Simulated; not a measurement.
ThP: one input, then a changed one

The cell is COD entry 2300553, as deposited and not checked against the literature; nothing was relaxed. The listed cell was then made from it by scaling, straining or moving an atom.

First run: DFT, PBE, all-electron PAW with datasets made for the crystal, scalar-relativistic.

```yaml
crystal:
  lattice:
    - [0.0, 2.8641091024, 2.8641091024]
    - [2.8641091024, 0.0, 2.8641091024]
    - [2.8641091024, 2.8641091024, 0.0]
  atoms:
    - { symbol: Th, position: [0.0, 0.0, 0.0] }
    - { symbol: P, position: [0.5, 0.5, 0.5] }
kpoints:
  mp_grid: { grid: [12, 12, 12] }
scf:
  occupations: { method: fermi_dirac, width: 0.03 }
hamiltonian:
  xc: pbe
  pseudopotentials: { kind: all_electron, datasets: crystal }
output:
  forces: true
  stress: true
  eigenvalues: true
  efg: { contact_densities: true }
```

Result: converged; pressure 8.65 GPa; 8 SCF iterations.

Spin–orbit coupling is left out, though it moves levels of the heavy atoms by tenths of an eV or more.

The input is then changed:

```diff
@@ -14,4 +14,5 @@
   xc: pbe
   pseudopotentials: { kind: all_electron, datasets: crystal }
+  hubbard: { sites: [{ species: Th, l: f, u_eff: 5.0 }], double_counting: fll }
 output:
   forces: true
```

Q: Predict the outcome of the changed run.

A: It was refused before any iteration. The program says:
```
Error: 2 input errors — fix all and re-run
  2. hamiltonian.pseudopotentials.datasets: crystal with hamiltonian.hubbard without hamiltonian.hubbard.projectors: augmentation-sphere — beside datasets made for the crystal a Hubbard term projects on shells inside the augmentation spheres: set hamiltonian.hubbard.projectors: augmentation-sphere, with a U that was fitted under it, at the same cutoff radius
```
